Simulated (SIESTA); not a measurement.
The system is AlAs.

```
CELL_PARAMETERS angstrom
0.00000 2.83040 2.83040
2.83040 0.00000 2.83040
2.83040 2.83040 0.00000
ATOMIC_POSITIONS crystal
As 0.75000 0.75000 0.75000
Al 0.00000 0.00000 0.00000
```

Program: SIESTA 5.4.2. Alike in all runs: no spin polarisation; cell as given; k mesh 8 × 8 × 8; smearing fermi-dirac 0.05 eV; grid cutoff 500 Ry.

Task: Order these runs on this cell by their pressure, lowest first.
A. level LDA; potentials or basis PseudoDojo 0.4 standard (LDA files), DZP (energy shift 0.002 Ry; radii capped at 9.5 bohr); energy shift 0.002 Ry
B. level PBE; potentials or basis PseudoDojo 0.4 standard (PBE files), DZ (energy shift 0.002 Ry; radii capped at 9.5 bohr); energy shift 0.002 Ry
C. level PBE; potentials or basis PseudoDojo 0.4 standard (PBE files), DZP (energy shift 0.003 Ry; two zetas on semicore shells); energy shift 0.003 Ry

Result: A (0.0 GPa), C (3.5 GPa), B (5.8 GPa).

Caveats: the basis of atomic orbitals isn't converged, which shifts pressures, moduli and gaps; semicore shells carry a single zeta, which can move pressures by several GPa and volumes by a few percent (some runs); the basis has no polarisation orbitals (some runs).

Wall times with 2 atoms in the input: PBE band structure, 15 s on one thread of Arm Neoverse V1; LDA band structure, 40 s on one thread of Arm Neoverse V1; PBE single point, 3.1 min on one thread of Intel Xeon at 2.5 GHz (Skylake/Cascade Lake). This isn't a like-for-like benchmark. The hosts were shared, so the times are rough.
